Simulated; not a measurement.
**C: a jump of H**

These are results of DFT PBE+D3(BJ), scalar-relativistic, plane waves, PAW, not measurements. Run with 420 eV cutoff, 2×2×2 k-mesh, shifted by half a step, Gaussian smearing of 0.02 eV, collinear spin.

Host crystal, relaxed:

```xyz
2
Lattice="2.1347 -1.2325 -0.0108 2.1347 1.2325 -0.0108 -1.4016 0.0000 3.3811" Properties=species:S:1:pos:R:3 pbc="T T T"
C     3.5578    0.0000   -0.0176
C    -0.6901    0.0000    3.3771
```

In a supercell of 32 host sites, interstitial H hops to an equivalent place, moving 1.52 Å between the relaxed ends. Climbing-image nudged elastic band at fixed cell with images 0 (start) to 6 (end), the path measured over all atoms, converged to 0.05 eV/Å; the order of the saddle wasn't checked, and the small cell leaves errors of about a tenth of an eV. Zero-point motion and tunnelling, which matter for H, are left out. At the top the atom squeezes straight between two others, where symmetry can hold a band on a ridge, so a bent path, such as one by way of a neighbouring hole, may have a much lower barrier.

Supercell rows in host cell vectors: 1 1 -1; 1 -3 -1; -3 1 -1. H was set at (0.250, 0.417, 0.562) of the host cell.

At the relaxed start H has 1 C at 1.12 Å.

Starting moments were lost in some runs.

How high is the barrier, and where does the atom pass?

1.00 eV at image 3, where H has 2 C at 1.58 Å, 4 C at 2.08 Å.

A run of the PBE+D3(BJ) path search behind this (33 atoms in its input) needed 4.8 min (wall time) on 4 threads of Intel Xeon at 2.6 GHz (Ice Lake), with a peak memory of 1.6 GiB. Command: `dft run input.yaml --threads 4 --pin off --max-ram 8192MiB --backend cpu --events-out ev --progress --plain --runs-dir out`. The machine was shared with other jobs. The program was a development build.
